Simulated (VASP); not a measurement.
Crystal: ZrIr.

```xyz
2
Lattice="3.3180 0.0000 0.0000 0.0000 3.3180 0.0000 0.0000 0.0000 3.3180" Properties=species:S:1:pos:R:3 pbc="T T T"
Ir    0.0000    0.0000    0.0000
Zr    1.6590    1.6590    1.6590
```

* Program: VASP 6.6.1
* Task: single point
* Functional: PBE
* Potentials or basis: VASP PAW PBE potentials, release 64 (Ir, Zr_sv)
* Cutoff: 520 eV
* k mesh: 8 × 8 × 8
* Occupations: fermi-dirac, width 0.05 eV
* Spin: no spin polarisation

On this cell: pressure -2.1 GPa; largest force zero by symmetry; band gap on the k mesh none (metal or under the smearing width).

The same run follows on a disturbed copy (atoms moved at random, drawn with an rms of 0.05 Å):

```
Ir Zr
1.0
     3.31800    0.00000    0.00000
     0.00000    3.31800    0.00000
     0.00000    0.00000    3.31800
Ir Zr
1 1
Direct
  0.00214 0.98991 0.99657
  0.49988 0.49092 0.48692
```

Task: What does the disturbed cell give?

Result: The energy (extrapolated to zero smearing) moves by +1.3 meV/atom; pressure -2.1 GPa; largest force 0.154 eV/Å; band gap on the k mesh none (metal or under the smearing width).

Forces in eV/Å, atoms in the order of the input:
```
Ir  -0.035  0.016 -0.149
Zr   0.035 -0.016  0.149
```

Timing: of two timed runs behind this (PBE single point; inputs of 2 atoms), the shorter took 22 s of wall time and the longer 1.8 min, on one MPI rank of Intel Xeon Platinum 8488C (Sapphire Rapids). Launch command: `mpirun -np 1 vasp_std > vasp.out`. The hosts were shared with other jobs, which can slow a run.
